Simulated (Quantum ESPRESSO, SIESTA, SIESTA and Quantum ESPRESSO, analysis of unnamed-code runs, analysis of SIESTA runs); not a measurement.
# V_Cl in SrCl2 (Fm-3m): how far do the levels depend on the basis, the mesh and the program? (SIESTA and Quantum ESPRESSO)

We place the charge-transition levels of V_Cl in SrCl2 (Fm-3m) with atom-centred orbitals, then repeat the energies at other levels of method to see what holds. Model: a cell of 54 host atoms with 1 Cl taken out.

Program: SIESTA and Quantum ESPRESSO. Level of theory: SIESTA numerical-orbital DFT, PBEsol, DZP basis, PseudoDojo 0.4.1 potentials converted to PSML; charged supercells in a uniform background, point-charge correction with alignment at far sites. Results are calculated unless marked as measured.

Report form: the programs' logs are mostly left out.

**1. The structure**

The cell holds 53 atoms: 18 Sr and 35 Cl. Cell: a = 9.867 Å, b = 14.801 Å, c = 14.801 Å, α = 60.0°, β = 60.0°, γ = 60.0°. It derives from SrCl2 (space group Fm-3m). Nearest the centre at fractional (0.625, 0.417, 0.417): Sr42 at 3.02 Å, Sr13 at 3.02 Å, Sr48 at 3.02 Å, Sr40 at 3.02 Å, Cl11 at 3.49 Å, Cl5 at 3.49 Å, Cl29 at 3.49 Å, Cl14 at 3.49 Å.

Structure file:

```
CELL_PARAMETERS angstrom
0.00010 6.97718 6.97718
10.46577 0.00014 10.46577
10.46577 10.46577 0.00014
ATOMIC_POSITIONS crystal
Sr 0.00000 0.00000 0.00000
Cl 0.37500 0.25000 0.25000
Cl 0.12500 0.08333 0.08333
Sr 0.00000 0.00000 0.33333
Cl 0.37500 0.25000 0.58333
Cl 0.12500 0.08333 0.41667
Sr 0.00000 0.00000 0.66667
Cl 0.37500 0.25000 0.91667
Cl 0.12500 0.08333 0.75000
Sr 0.00000 0.33333 0.00000
Cl 0.37500 0.58333 0.25000
Cl 0.12500 0.41667 0.08333
Sr 0.00000 0.33333 0.33333
Cl 0.37500 0.58333 0.58333
Cl 0.12500 0.41667 0.41667
Sr 0.00000 0.33333 0.66667
Cl 0.37500 0.58333 0.91667
Cl 0.12500 0.41667 0.75000
Sr 0.00000 0.66667 0.00000
Cl 0.37500 0.91667 0.25000
Cl 0.12500 0.75000 0.08333
Sr 0.00000 0.66667 0.33333
Cl 0.37500 0.91667 0.58333
Cl 0.12500 0.75000 0.41667
Sr 0.00000 0.66667 0.66667
Cl 0.37500 0.91667 0.91667
Cl 0.12500 0.75000 0.75000
Sr 0.50000 0.00000 0.00000
Cl 0.87500 0.25000 0.25000
Cl 0.62500 0.08333 0.08333
Sr 0.50000 0.00000 0.33333
Cl 0.87500 0.25000 0.58333
Cl 0.62500 0.08333 0.41667
Sr 0.50000 0.00000 0.66667
Cl 0.87500 0.25000 0.91667
Cl 0.62500 0.08333 0.75000
Sr 0.50000 0.33333 0.00000
Cl 0.87500 0.58333 0.25000
Cl 0.62500 0.41667 0.08333
Sr 0.50000 0.33333 0.33333
Cl 0.87500 0.58333 0.58333
Sr 0.50000 0.33333 0.66667
Cl 0.87500 0.58333 0.91667
Cl 0.62500 0.41667 0.75000
Sr 0.50000 0.66667 0.00000
Cl 0.87500 0.91667 0.25000
Cl 0.62500 0.75000 0.08333
Sr 0.50000 0.66667 0.33333
Cl 0.87500 0.91667 0.58333
Cl 0.62500 0.75000 0.41667
Sr 0.50000 0.66667 0.66667
Cl 0.87500 0.91667 0.91667
Cl 0.62500 0.75000 0.75000
```

Screening for the image-charge correction: ε∞ = 3.02, ε0 = 7.83, from a response run on this crystal (DFPT, PBEsol, Quantum ESPRESSO) at that run's own cell.

The cell's shortest repeat is 9.9 Å.

The primitive cell was relaxed at this level beforehand, to 84.91 Å³.

The defect-free supercell was relaxed beforehand, from displaced atoms: they ended at most 0.01 Å from the sites they started about, so the symmetric structure holds.

**2. Band edges**

Levels are counted from the valence top, which comes from the unit cell, dense mesh; the energy of the host comes from the defect-free supercell at the defects' own k-points, so that the host's part of the sampling error cancels.

Input file host.fdf:

```
SystemName                      SrCl2
SystemLabel                     host
NumberOfSpecies                 2
NumberOfAtoms                   3
%block ChemicalSpeciesLabel
  1   38 Sr
  2   17 Cl
%endblock ChemicalSpeciesLabel
LatticeConstant                 1.0 Ang
%block LatticeVectors
     0.000048000     3.488589000     3.488589000
     3.488589000     0.000048000     3.488589000
     3.488589000     3.488589000     0.000048000
%endblock LatticeVectors
AtomicCoordinatesFormat         Fractional
%block AtomicCoordinatesAndAtomicSpecies
     0.000000000     0.000000000     0.000000000  1
     0.750000358     0.750000358     0.750000358  2
     0.249999642     0.249999642     0.249999642  2
%endblock AtomicCoordinatesAndAtomicSpecies
%block kgrid.MonkhorstPack
    8   0   0  0.00
    0   8   0  0.00
    0   0   8  0.00
%endblock kgrid.MonkhorstPack
XC.Functional                   GGA
XC.Authors                      PBEsol
PAO.BasisSize                   DZP
PAO.EnergyShift                 0.005 Ry
Mesh.Cutoff                     300 Ry
OccupationFunction              FD
ElectronicTemperature           0.01 eV
MaxSCFIterations                150
SCF.MustConverge                true
SCF.Mixer.Method                Pulay
SCF.Mixer.Weight                0.2
SCF.Mixer.History               10
SCF.DM.Tolerance                1.0e-4
SCF.H.Tolerance                 1.0e-3 eV
WriteForces                     true
Charge.Mulliken                 end
```

Launch:

```
> OMP_NUM_THREADS=1 siesta host.fdf > host.out
```

Elapsed: 22 s, on 1 MPI rank of Intel Xeon Platinum 8175M at 2.50GHz (Skylake/Cascade Lake), shared host; peak memory 0.22 GiB.

The gap at this level is 5.00 eV.

Test of the sampling: at one point at (¼, ¼, ¼) the host's energy lies under 1 meV an atom below its value on the primitive cell's dense mesh, close enough for the relaxations.

**3. Relaxing each charge state**

Each state starts from the atoms near the defect displaced at random, so that no symmetry of the ideal site is imposed. An odd electron count needs spin polarisation, and the total moment is held fixed to keep the state apart from its neighbours in spin. Basis functions without a nucleus stand at the vacant site, for electrons that may collect there. Charge 0 is shown in full.

Input file defect.fdf:

```
SystemName                      Sr18Cl35
SystemLabel                     defect
NumberOfSpecies                 3
NumberOfAtoms                   54
%block ChemicalSpeciesLabel
  1   38 Sr
  2   17 Cl
  3  -17 Cl_ghost
%endblock ChemicalSpeciesLabel
LatticeConstant                 1.0 Ang
%block LatticeVectors
     0.000096000     6.977178000     6.977178000
    10.465767000     0.000144000    10.465767000
    10.465767000    10.465767000     0.000144000
%endblock LatticeVectors
AtomicCoordinatesFormat         Fractional
%block AtomicCoordinatesAndAtomicSpecies
     0.000000000     0.000000000     0.000000000  1
     0.375000179     0.250000119     0.250000119  2
     0.124999821     0.083333214     0.083333214  2
     0.000000000     0.000000000     0.333333333  1
     0.377826002     0.246108582     0.585366002  2
     0.124999821     0.083333214     0.416666547  2
     0.000000000     0.000000000     0.666666667  1
     0.375000179     0.250000119     0.916666786  2
     0.124999821     0.083333214     0.749999881  2
     0.000000000     0.333333333     0.000000000  1
     0.375805498     0.585693580     0.251078405  2
     0.124999821     0.416666547     0.083333214  2
    -0.002567760     0.333013862     0.331371700  1
     0.378497923     0.585727481     0.580476010  2
     0.124999821     0.416666547     0.416666547  2
     0.000000000     0.333333333     0.666666667  1
     0.375000179     0.583333453     0.916666786  2
     0.124999821     0.416666547     0.749999881  2
     0.000000000     0.666666667     0.000000000  1
     0.375000179     0.916666786     0.250000119  2
     0.124999821     0.749999881     0.083333214  2
     0.000000000     0.666666667     0.333333333  1
     0.375000179     0.916666786     0.583333453  2
     0.124999821     0.749999881     0.416666547  2
     0.000000000     0.666666667     0.666666667  1
     0.375000179     0.916666786     0.916666786  2
     0.124999821     0.749999881     0.749999881  2
     0.500000000     0.000000000     0.000000000  1
     0.874481958     0.251976354     0.252140215  2
     0.624999821     0.083333214     0.083333214  2
     0.500000000     0.000000000     0.333333333  1
     0.879428027     0.246383628     0.583028827  2
     0.624999821     0.083333214     0.416666547  2
     0.500000000     0.000000000     0.666666667  1
     0.875000179     0.250000119     0.916666786  2
     0.624999821     0.083333214     0.749999881  2
     0.500000000     0.333333333     0.000000000  1
     0.870749466     0.584954567     0.248215791  2
     0.624999821     0.416666547     0.083333214  2
     0.505814282     0.333307281     0.330968070  1
     0.875000179     0.583333453     0.583333453  2
     0.503432366     0.335542962     0.665555794  1
     0.875000179     0.583333453     0.916666786  2
     0.624999821     0.416666547     0.749999881  2
     0.500000000     0.666666667     0.000000000  1
     0.875000179     0.916666786     0.250000119  2
     0.624999821     0.749999881     0.083333214  2
     0.505495502     0.664431772     0.333920256  1
     0.875000179     0.916666786     0.583333453  2
     0.624999821     0.749999881     0.416666547  2
     0.500000000     0.666666667     0.666666667  1
     0.875000179     0.916666786     0.916666786  2
     0.624999821     0.749999881     0.749999881  2
     0.624999821     0.416666547     0.416666547  3
%endblock AtomicCoordinatesAndAtomicSpecies
%block kgrid.MonkhorstPack
    1   0   0  0.25
    0   1   0  0.25
    0   0   1  0.25
%endblock kgrid.MonkhorstPack
XC.Functional                   GGA
XC.Authors                      PBEsol
PAO.BasisSize                   DZP
PAO.EnergyShift                 0.005 Ry
Mesh.Cutoff                     300 Ry
Spin                            polarized
%block DM.InitSpin
    13   0.200
    29   0.200
    40   0.200
    42   0.200
    48   0.200
%endblock DM.InitSpin
Spin.Fix                        true
Spin.Total                      1.0
OccupationFunction              FD
ElectronicTemperature           0.01 eV
MaxSCFIterations                150
SCF.MustConverge                true
SCF.Mixer.Method                Pulay
SCF.Mixer.Weight                0.1
SCF.Mixer.History               10
SCF.DM.Tolerance                3.0e-4
SCF.H.Tolerance                 3.0e-3 eV
WriteForces                     true
Charge.Mulliken                 end
SaveRho                         true
SaveElectrostaticPotential      true
Charge.Hirshfeld                end
Charge.Voronoi                  end
MD.TypeOfRun                    Broyden
MD.Steps                        90
MD.MaxForceTol                  0.04 eV/Ang
MD.MaxDispl                     0.15 Ang
WriteCoorStep                   true
AtomCoorFormatOut               Fractional
%block Geometry.Constraints
  atom [54]
%endblock Geometry.Constraints
```

Launch:

```
> OMP_NUM_THREADS=1 siesta defect.fdf > defect.out
```

The job ended after 14 min (1 MPI rank; peak memory 0.86 GiB).

The steps and moves of this run count from the displaced start.

Step by step:

```
step  energy less that of the first step (eV)  largest force (eV/Å)
   0                                   0.0000                0.3694
   1                                  -0.0146                0.3050
   2                                  -0.0554                0.0865
   3                                  -0.0590                0.0622
   4                                  -0.0617                0.0333
```

The atoms that moved most (Å):

```
atom      dx      dy      dz  length
 Cl5   0.016  -0.032   0.045   0.057
Cl32   0.030  -0.038   0.012   0.050
Sr13   0.028   0.032   0.019   0.047
Sr40   0.035  -0.006  -0.030   0.046
Cl38  -0.004   0.044  -0.006   0.044
Sr48   0.015  -0.037  -0.012   0.041
Cl14  -0.014   0.007  -0.037   0.040
Cl11  -0.029   0.013  -0.023   0.040
```

The atoms nearest to the centre after the run:

```
atom  distance (Å)
Sr42         3.002
Sr40         3.004
Sr13         3.014
Sr48         3.017
Cl11         3.459
Cl29         3.463
 Cl5         3.465
Cl14         3.470
Cl38         3.470
Cl32         3.478
```

Energies on the run's own zero. States near gap, by row:

```
spin  k  band  energy (eV)  filled by count
  up  0   209       -7.293                1
  up  0   210       -7.259                1
  up  0   211       -7.199                1
  up  0   212       -7.199                1
  up  0   213       -3.122                1
  up  0   214        -1.57                0
  up  0   215      -0.5912                0
  up  0   216      -0.5626                0
  up  0   217      -0.5252                0
down  0   208        -7.32                1
down  0   209       -7.291                1
down  0   210       -7.257                1
down  0   211       -7.197                1
down  0   212       -7.197                1
down  0   213       -2.343                0
down  0   214       -1.304                0
down  0   215      -0.4102                0
down  0   216      -0.3763                0
```

Spin density in the bc plane at fractional x = 0.625, through the centre, with atoms of Cl within 0.45 Å of it.

Ten even steps from '0' (-0.02 × 1e-2 e/Å³) to '9' (3.75 × 1e-2 e/Å³), each cell a mean:
```
000000000000000000000000000000000000000000
000000000000000000000000000000000000000000
000000000000000000000000000000000000000000
000000000000000000000000000000000000000000
000000000000000000000000000000000000000000
000000000000000000000000000000000000000000
000000000000000000000000000000000000000000
000000000000000000000000000000000000000000
000000000000000000000000000000000000000000
000000000000000000000000000000000000000000
000000000111222222110000000000000000000000
000000000112345655432100000000000000000000
000000000112357888764211000000000000000000
000000000012357899987531100000000000000000
000000000001135789998642100000000000000000
000000000000002357777642100000000000000000
000000000000000123444432100000000000000000
000000000000000001122221100000000000000000
000000000000000000011111000000000000000000
000000000000000000000000000000000000000000
000000000000000000000000000000000000000000
000000000000000000000000000000000000000000
000000000000000000000000000000000000000000
000000000000000000000000000000000000000000
```
Columns run along b (14.8 Å), rows up along c (14.8 Å). Atoms in or near the plane, at fractional coordinates: Cl at (0.08, 0.08), Cl at (0.08, 0.42), Cl at (0.08, 0.75), Cl at (0.42, 0.08), Cl at (0.42, 0.75), Cl at (0.75, 0.08), Cl at (0.75, 0.42), Cl at (0.75, 0.75).

Electrostatic potential energy in the bc plane at fractional x = 0.625, through the centre, with atoms of Cl within 0.45 Å of it. With pseudopotentials it is smooth inside the atoms' cores, unlike the true potential.

Ten even steps from '0' (-77 eV) to '9' (-1 eV), each cell a mean:
```
889999999998778899999999987788999999999877
889999999999888899999999998888999999999988
999999999999999999999999999999999999999999
999999999999999999999999999999999999999999
975689999999999766899999999997568999999999
960016999999999600169999999996001699999999
986203799999999862037999999998620379999999
999988999988889999889999888899998899998888
889999999998778899999999987788999999999877
889999999999888899999999998888999999999988
999999999999999999999999999999999999999999
999999999999999999999999999999999999999999
976689999999999999999999999997668999999999
960016999999999999999999999996001699999999
986203799999999999999999999998620379999999
999988999988889999999999888899998899998888
889999999998778899999999887788999999999877
889999999999888899999999998888999999999988
999999999999999999999999999999999999999999
999999999999999999999999999999999999999999
975689999999999766899999999997668999999999
960016999999999600169999999996001699999999
986203799999999862037999999998620279999999
999988999988889999889999888899998889998888
```
Columns run along b (14.8 Å; values clipped at the 3rd and 97th percentile), rows up along c (14.8 Å). Atoms in or near the plane, at fractional coordinates: Cl at (0.08, 0.08), Cl at (0.08, 0.42), Cl at (0.08, 0.75), Cl at (0.42, 0.08), Cl at (0.42, 0.75), Cl at (0.75, 0.08), Cl at (0.75, 0.42), Cl at (0.75, 0.75).

The states that were run, at one point at (¼, ¼, ¼), on 1 MPI rank of Intel Xeon Platinum 8175M at 2.50GHz (Skylake/Cascade Lake), shared host:

```
charge  moment (μB)    outcome  structures computed  largest displacement of a host atom from its site (Å)  lowest empty less highest filled level (eV)    time
     0            1  converged                    5                                                   0.03                                         0.78  14 min
    −1            0  converged                    9                                                   0.18                                         1.31  18 min
    +1            0  converged                    9                                                   0.24                                         5.02  19 min
```

Against the host's sites the lattice moves most at charge +1 (0.24 Å); the smallest move among the states is 0.03 Å.

**4. Corrections and levels**

A charged cell interacts with its images and the background. The point-charge term, screened by the static dielectric constant, takes that out, and the potential far from the defect is aligned with the host's. Chemical potentials: Cl (Cl2 molecule), run alike.

By state, in eV; the first energy still holds the atoms taken out or put in:

```
charge  moment (μB)  energy over the host, electrons at the valence top  point-charge term  potential shift at far sites  its spread  correction
    −1            0                                             453.823              0.224                         0.035       0.072       0.188
     0            1                                             449.309              0.000                             -           -       0.000
    +1            0                                             444.883              0.224                        -0.001       0.081       0.223
```

Potentials at atomic sites for charge −1, some of the atoms; distances and the model charge refer to the site on which the defect was built:

```
atom  distance from that site (Å)  potential less the host's (eV)  point-charge model (eV)
Sr42                        2.843                           0.212                    0.212
 Cl5                        3.581                           0.010                    0.100
Cl18                        4.924                           0.015                   -0.020
Cl36                        4.935                           0.057                   -0.039
Cl50                        4.944                           0.061                   -0.024
Sr34                        5.787                          -0.065                   -0.072
Sr10                        5.806                          -0.054                   -0.060
Cl43                        6.052                          -0.106                   -0.072
 Cl3                        7.005                          -0.080                   -0.097
Cl46                        7.799                          -0.084                   -0.092
Cl53                        8.543                          -0.170                   -0.107
```

Over the charge states the far sites scatter by a standard deviation of up to 0.08 eV about the model once its mean shift is taken off, which is the uncertainty of the alignment.

Chemical potentials of the elements' reference phases in the same program. Formation energy by charge state (elemental references; gap 5.00 eV):

```
charge  at valence top (eV)  at conduction bottom (eV)  correction included (eV)
    +1                 0.66                       5.66                      0.22
     0                 4.86                       4.86                      0.00
    −1                 9.57                       4.56                      0.19
```

```csv
Fermi level (eV),lowest formation energy (eV)
0.00,0.66
0.45,1.11
0.91,1.57
1.36,2.02
1.82,2.48
2.27,2.93
2.73,3.39
3.19,3.84
3.64,4.30
4.09,4.75
4.55,4.86
5.00,4.56
```

So at this level: (+1/0) at 4.20 eV (4.43 without the correction) and (0/−1) at 4.70 eV (4.51 without the correction), in a gap of 5.00 eV.

(Continued in part 2 of 3.)

[Logs are printed without paths, hosts, clocks, repeated set-up lines and the standing remarks that a program may print on its own settings, such as how far it seeks lower states.]

[Hosts, paths, dates, database ids (printed as entryN), source tags and the programs' standing remarks are cut or masked in the printed files.]

[For some hosts the program warned that the k-mesh of the response run may be too coarse for force constants and the static dielectric constant; such warnings are not shown here.]

[Charge tables in the logs are Mulliken or Hirshfeld populations, whose sizes and signs can differ; where basis functions stand at a vacancy, SIESTA counts their charge against the missing atom's valence.]

[In relaxation paths of CP2K, step 0 can be the structure after the first move, since the trajectory file begins there, and the last row can be the final structure solved once more.]

[This study's Quantum ESPRESSO runs used version 7.5.]
